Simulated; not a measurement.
# Bands of H$_{4}$BrN

```xyz
6
Lattice="4.0000 0.0000 0.0000 0.0000 4.0000 0.0000 0.0000 0.0000 4.0000" Properties=species:S:1:pos:R:3 pbc="T T T"
H     0.5920    0.5920    0.5920
H     0.5920    3.4080    3.4080
H     3.4080    3.4080    0.5920
H     3.4080    0.5920    3.4080
Br    2.0000    2.0000    2.0000
N     0.0000    0.0000    0.0000
```

Atom numbers follow the list: H1, H2, H3, H4, Br5, N6.

The cell is COD entry 1008127, as deposited and not checked against the literature; nothing was relaxed.

All numbers below come from DFT, PBE, all-electron LAPW, scalar-relativistic.

Numerical set-up: a Γ-centred 5×5×5 k mesh, Fermi–Dirac smearing of 0.02 eV, basis error target 1 meV/atom, no spin polarisation.

Points in fractions of the reciprocal vectors of this cell: Γ (0, 0, 0), X (0, 0.5, 0), M (0.5, 0.5, 0), R (0.5, 0.5, 0.5). The path joins them by straight lines in the order Γ–X–M–Γ–R–X–R–M; legs that retrace an earlier one aren't tabulated. Energies are in eV from the top of the valence band.

Problem. Is there a gap, and where are the band edges?

Solution. 4.23 eV, indirect from M (0.5, 0.5, 0) to Γ.

Problem. List the levels between -14 and 8 eV at the symmetry points.

Solution. 
Γ: -12.68, -7.71 (×3), -0.09 (×3), 4.23, 6.97 (×2)
X: -12.73, -7.75, -7.63 (×2), -1.86, -0.21 (×2), 7.07
M: -12.52, -8.07 (×2), -7.54, -1.06 (×2), 0.00, 5.67, 6.58
R: -12.36, -7.92 (×3), -1.44 (×3), 7.88 (×3)

Kohn–Sham gaps of semilocal functionals usually fall short of measured ones.

Run time: the run behind this (6 atoms in its input) took 16 s of wall time on 2 threads (processor not recorded). The program was a development build.
